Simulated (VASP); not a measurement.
# CdO (Monteponite) (Fm-3m) in VASP: notebook, part 2 of 2

VASP 6.6.1. The steps go on from the part before.

## (3) Single point, PBEsol

File run.py:

```python
from ase.calculators.vasp import Vasp
from ase.dft.bandgap import bandgap
from ase.io import read

atoms = read('CdO.cif')
calc = Vasp(
    directory='calc',
    xc='pbesol',
    pp='PBE',
    setups='materialsproject',
    prec='Accurate',
    encut=520,
    ediff=1e-06,
    ismear=0,
    sigma=0.05,
    lreal=False,
    lasph=True,
    nelm=100,
    algo='Normal',
    isif=2,
    lwave=False,
    lcharg=True,
    lelf=True,
    lvhar=True,
    kpts=[10, 10, 10],
    gamma=True,
)
atoms.calc = calc

print('energy (eV):', atoms.get_potential_energy())
print('free energy (eV):', atoms.get_potential_energy(force_consistent=True))
print('forces (eV/A):')
print(atoms.get_forces())
print('stress (eV/A^3, Voigt):', atoms.get_stress())
print('Fermi level (eV):', calc.get_fermi_level())
gap, top, bottom = bandgap(calc)
print('band gap (eV):', gap, 'from (spin, k, band)', top, 'to', bottom)
```

File CdO.cif:

```cif
data_CdO
_cell_length_a 3.32269476
_cell_length_b 3.32269476
_cell_length_c 3.32269476
_cell_angle_alpha 60.00000000
_cell_angle_beta 60.00000000
_cell_angle_gamma 60.00000000
_space_group_name_H-M_alt 'P1'
_space_group_name_Hall 'P 1'
_space_group_IT_number 1
loop_
_space_group_symop_operation_xyz
'x,y,z'
loop_
_atom_site_label
_atom_site_type_symbol
_atom_site_symmetry_multiplicity
_atom_site_Wyckoff_symbol
_atom_site_fract_x
_atom_site_fract_y
_atom_site_fract_z
_atom_site_occupancy
Cd1 Cd 1 a 0.0000000000 0.0000000000 0.0000000000 1
O1 O 1 a 0.5000000000 0.5000000000 0.5000000000 1
```

Potentials or basis: VASP PAW PBE potentials, release 64 (Cd, O).

Command:

```console
$ python run.py
```

What it wrote:

```text
energy (eV): -8.50389646
free energy (eV): -8.50396563
forces (eV/A):
[[ 0.  0.  0.]
 [-0. -0.  0.]]
stress (eV/A^3, Voigt): [-0.00462956 -0.00462956 -0.00462956 -0.          0.         -0.        ]
Fermi level (eV): 1.93063418
band gap (eV): 0.0 from (spin, k, band) (None, None, None) to (None, None, None)
```

OUTCAR:

```text
ENCUT = 520.000000
   EDIFF = 1.00e-06
   GGA = PS
   PREC = Accurate
   ISIF = 2
   ISMEAR = 0
   NELM = 100
   LASPH = .TRUE.
   LREAL = .FALSE.

 ion  position               nearest neighbor table
   1  0.000  0.000  0.000-   2 2.35   2 2.35   2 2.35   2 2.35   2 2.35   2 2.35
   2  0.500  0.500  0.500-   1 2.35   1 2.35   1 2.35   1 2.35   1 2.35   1 2.35

  LATTYP: Found a face centered cubic cell.
 ALAT       =     4.6989999932

  Lattice vectors:

 A1 = (   3.3226947600,   0.0000000000,   0.0000000000)
 A2 = (   1.6613473800,   2.8775380712,   0.0000000000)
 A3 = (   1.6613473800,   0.9591793571,   2.7129689110)

Analysis of symmetry for initial positions (statically):
=====================================================================
 Subroutine PRICEL returns:
 Original cell was already a primitive cell.

 Routine SETGRP: Setting up the symmetry group for a
 face centered cubic supercell.

 Subroutine GETGRP returns: Found 48 space group operations
 (whereof 48 operations were pure point group operations)
 out of a pool of 48 trial point group operations.

The static configuration has the point symmetry O_h .

Analysis of symmetry for dynamics (positions and initial velocities):
=====================================================================
 Subroutine PRICEL returns:
 Original cell was already a primitive cell.

 Routine SETGRP: Setting up the symmetry group for a
 face centered cubic supercell.

 Subroutine GETGRP returns: Found 48 space group operations
 (whereof 48 operations were pure point group operations)
 out of a pool of 48 trial point group operations.

The dynamic configuration has the point symmetry O_h .

 Subroutine INISYM returns: Found 48 space group operations
 (whereof 48 operations are pure point group operations),
 and found     1 'primitive' translations

----------------------------------------------------------------------------------------

                                     Primitive cell

  volume of cell :      25.9392

  direct lattice vectors                    reciprocal lattice vectors
     3.322694760  0.000000000  0.000000000     0.300960537 -0.173759647 -0.122866625
     1.661347380  2.877538071  0.000000000     0.000000000  0.347519294 -0.122866625
     1.661347380  0.959179357  2.712968911     0.000000000  0.000000000  0.368599874

  length of vectors
     3.322694760  3.322694760  3.322694760     0.368599874  0.368599874  0.368599874

  position of ions in fractional coordinates (direct lattice)
     0.000000000  0.000000000  0.000000000
[... 91 lines left out ...]
   EMIN   =  10.00;   EMAX   =-10.00  energy-range for DOS
   EFERMI =   0.00;   METHOD = LEGACY
   ISMEAR =     0;   SIGMA  =   0.05  broadening in eV -4-tet -1-fermi 0-gaus
   EFERMI_NEDOS =   21; number of points for ismear=-14 and -15
   IALGO  =     38    algorithm
   IMIX   =      4    mixing-type and parameters
     AMIX     =   0.40;   BMIX     =  1.00
     AMIX_MAG =   1.60;   BMIX_MAG =  1.00
  volume/ion in A,a.u.               =      12.97        87.52
  Fermi-wavevector in a.u.,A,eV,Ry     =   1.449373  2.738918 28.581522  2.100683
  Thomas-Fermi vector in A             =   2.567107
   LORBIT       =      0    0 simple, 1 ext, 2 COOP (PROOUT), +10 PAW based schemes
   GGA     = PS    functional components
   LHFCALC =     F    Hartree Fock is set to
   AEXX    =    0.0000 exact exchange contribution
   IVDW    =     0    specifies the selected vdW correction
   LEPSILON=     F    determine dielectric tensor
   LRPA    =     F    only Hartree local field effects (RPA)
 non-spin polarized calculation
 Gauss-broadening in eV      SIGMA  =   0.05
  energy-cutoff  :      520.00
  volume of cell :       25.94
 maximum number of plane-waves:       725
 NGX is ok and might be reduce to    28
   NGX = 13   NGY = 13   NGZ = 13

 number of electron      18.0000002 magnetization

 Free energy of the ion-electron system (eV)
  ---------------------------------------------------
  ext. energy  EPLUGINS =         0.00000000
  ---------------------------------------------------
  free energy    TOTEN  =        -8.50396563 eV

  energy without entropy =       -8.50382728  energy(sigma->0) =       -8.50389646

 E-fermi :   1.9306     XC(G=0): -11.9635

 val. band max:        1.8851814709   @ k =   0.5000   0.0000  -0.0000
 cond. band min:       2.4081922920   @ k =   0.1000   0.0000  -0.0000
 fundamental gap:      0.5230108211
 Fermi energy:         1.9306341813

 k-point     1 :       0.0000    0.0000    0.0000
  band No.  band energies     occupation
      1     -15.4410      2.00000
      2      -4.7760      2.00000
      3      -4.7760      2.00000
      4      -4.7760      2.00000
      5      -4.4712      2.00000
      6      -4.4712      2.00000
      7       0.5226      2.00000
      8       0.5226      2.00000
      9       0.5226      2.00000
     10       1.3522      2.00000
     11      16.6511      0.00000
     12      18.7674      0.00000
     13      18.7674      0.00000
[... 354 lines left out ...]
  band No.  band energies     occupation
      1     -14.8197      2.00000
      2      -5.1481      2.00000
      3      -4.8887      2.00000
      4      -4.4869      2.00000
      5      -4.3034      2.00000
      6      -4.1726      2.00000
      7      -1.6118      2.00000
      8      -0.0108      2.00000
      9       0.0598      2.00000
     10       6.2631      0.00000
     11      10.5361      0.00000
     12      12.6256      0.00000
     13      15.0298      0.00000

 [... further k-points ...]

------------------------ aborting loop because EDIFF is reached ----------------------------------------

  FORCE on cell =-STRESS in cart. coord.  units (eV):
  Direction    XX          YY          ZZ          XY          YZ          ZX
  --------------------------------------------------------------------------------------
  -------------------------------------------------------------------------------------
  Total        0.1200870      0.1200870      0.1200870      0.0000000     -0.0000000     -0.0000000
  in kB        7.4173721      7.4173721      7.4173721      0.0000000     -0.0000000     -0.0000000
  external PRESSURE =       7.4173721 kB  Pullay stress =       0.0000000 kB

 VOLUME and BASIS-vectors are now :
 -----------------------------------------------------------------------------
  energy-cutoff  :      520.00
  volume of cell :       25.94
      direct lattice vectors                 reciprocal lattice vectors
     3.322694760  0.000000000  0.000000000     0.300960537 -0.173759647 -0.122866625
     1.661347380  2.877538071  0.000000000     0.000000000  0.347519294 -0.122866625
     1.661347380  0.959179357  2.712968911     0.000000000  0.000000000  0.368599874

 POSITION                                       TOTAL-FORCE (eV/Angst)
 -----------------------------------------------------------------------------------
      0.00000      0.00000      0.00000         0.000000      0.000000      0.000000
      3.32269      1.91836      1.35648        -0.000000     -0.000000      0.000000
 -----------------------------------------------------------------------------------
    total drift:                                0.000000      0.000000      0.000000

  FREE ENERGIE OF THE ION-ELECTRON SYSTEM (eV)
  ---------------------------------------------------
  free  energy   TOTEN  =        -8.5039656332 eV

  energy  without entropy=       -8.5038272811  energy(sigma->0) =       -8.50389646
```

INCAR:

```text
ENCUT = 520.000000
SIGMA = 0.050000
EDIFF = 1.00e-06
ALGO = Normal
GGA = PS
PREC = Accurate
ISIF = 2
ISMEAR = 0
NELM = 100
LASPH = .TRUE.
LCHARG = .TRUE.
LELF = .TRUE.
LVHAR = .TRUE.
LWAVE = .FALSE.
LREAL = .FALSE.
```

Run time: 17 s. Hardware: 1 thread of Intel Xeon Platinum 8488C (Sapphire Rapids), shared host; peak memory 0.16 GiB.

What came out:

* Free energy: -8.5040 eV
* Pressure: 0.7 GPa
* Band gap on the k mesh: none (metal or under the smearing width)

Caveat: the PAW data sets were made with another functional, which shifts forces and pressure a little; this crystal is a semiconductor, whose small gap the functional closes, so the metal is an error of the method.

## (4) The reference run

An earlier run on the cell as given: functional PBE; potentials or basis VASP PAW PBE potentials, release 64 (Cd, O); cutoff 520 eV; k mesh 10 × 10 × 10; occupations fermi-dirac, width 0.05 eV; no spin polarisation.

- Pressure: 7.6 GPa
- Band gap on the k mesh: none (metal or under the smearing width)
